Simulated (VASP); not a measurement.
ZrPbO3 under changes of volume

One of the cells (14.405 Å³/atom); the others are scaled copies at fixed shape and fractional positions:

```
Pb Zr O
1.0
     4.16066    0.00000    0.00000
     0.00000    4.16066    0.00000
     0.00000    0.00000    4.16066
Pb Zr O
1 1 3
Direct
  0.50000 0.50000 0.50000
  0.00000 0.00000 0.00000
  0.00000 0.50000 0.00000
  0.00000 0.00000 0.50000
  0.50000 0.00000 0.00000
```

The cell is a database's computed one.

```yaml
Program: VASP 6.6.1
Functional: r2SCAN
Potentials_or_basis: VASP PAW PBE potentials, release 64 (Pb_d, Zr_sv, O)
Cutoff: 520 eV
k_mesh: 6 × 6 × 6
Occupations: gaussian, width 0.02 eV
Spin: no spin polarisation
```

```csv
volume (Å³/atom),energy over the lowest point (meV/atom),pressure (GPa),gap on the mesh (eV)
13.829,14.40,7.7,2.90
14.117,3.78,3.7,2.89
14.405,0.00,0.1,2.84
14.693,?,?,?
14.981,10.41,-6.1,2.71
```

Q: What does the run at 14.693 Å³/atom give?

A: Energy over the lowest point 2.44 meV/atom; pressure -3.2 GPa; gap on the mesh 2.77 eV.

Worked out: A Birch-Murnaghan fit of order 2 (a polynomial in V^(-2/3)) to the other rows has its minimum at 14.43 Å³/atom with B0 = V·E''(V) = 171 GPa. It gives 2.40 meV/atom at 14.693 Å³/atom, against the run's 2.44, and -dE/dV = -2.9 GPa, against -3.2. A parabola through the other rows of the gap, of slope -3.47 eV per unit of ln V there, gives 2.79 eV, against the run's 2.77.

Energies are extrapolated to zero smearing.

Caveats: the PAW data sets were made with another functional, which shifts forces and pressure a little; spin-orbit coupling is left out, which as a rule narrows the gap of such compounds by several tenths of an eV.

A mesh can miss the band edges.

Run times: 5 timed runs behind this (r2SCAN equation of state; inputs of 5 atoms) took 48 to 81 s of wall time each (median 53 s), on 2 MPI ranks of Intel Xeon Platinum 8488C (Sapphire Rapids). Launch command: `mpirun -np 2 vasp_std > vasp.out`. The hosts were shared, so the times are rough.
